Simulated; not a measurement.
# ZrH: how the axes shrink under pressure

ZrH, P4_2/mmc, a = 3.190 Å, c = 4.991 Å. The structure is a COD entry; whether it is the stable form wasn't checked. The program: PBEsol, PAW, 420 eV, Γ-centred 14×14×8 mesh on 4 atoms, Gaussian smearing 0.10 eV; no spin polarisation. Cell and atoms are relaxed at each pressure, and no other structure is tried, so the rows at high pressure may lie past a change of phase. y = 100 ln(c/c0) with c0 = 4.9905 Å, so nearly a change in per cent. The pressures are the targets, met within 0.02 GPa.

```
P (GPa) y  100 ln(a/a0)
   -3.0   0.61          1.00
    0.0   0.00          0.00
    3.0      ?             ?
    8.0  -1.32         -2.28
   15.0  -2.16         -4.03
   30.0  -2.98         -7.54
   60.0  -3.90        -13.00
```

**Question.** Fit y = c1 P + c2 P² to the other rows, give the linear compressibility along c, and predict the missing y.

**Answer.** Least squares on the rows shown. y = −0.1526 P + 0.001474 P². The linear compressibility along c is −c1/100 = 1.53 per TPa, against 2.88 along a from the same fit to the last column (its missing entry is -0.95): the crystal is softer along a at low pressure. The runs next to zero pressure give 1.78 and 3.23, so a parabola over the whole range misstates the start. With a term in P³ added, the coefficient of P becomes -0.2002, 31 % more, which shows how far this figure hangs on the form. At P = 3.0 the fit asked for gives -0.44. The run gave -0.47, so the fit is 0.03 too high, within the rms miss on the fitted rows (0.19): the form describes this series only roughly. The parabola turns at P = 51.8, between the two outer rows, which can neither show nor exclude a turn there.

The mesh isn't the same in all rows (14×14×8, 14×14×10).

Time and hardware: 7 of the runs behind this (inputs of 4 atoms) needed 32 to 53 s of wall time each (median 38 s), on one thread of Arm Neoverse V1 or Arm Neoverse V2. Among them: PBEsol cell relaxation, 38 s. Launch command of the longest: `dft run input.yaml --threads 1 --pin off --max-ram 2560MiB --backend cpu --events-out ev --progress --plain --runs-dir out`. The hosts were shared with other jobs. The program was a development build.
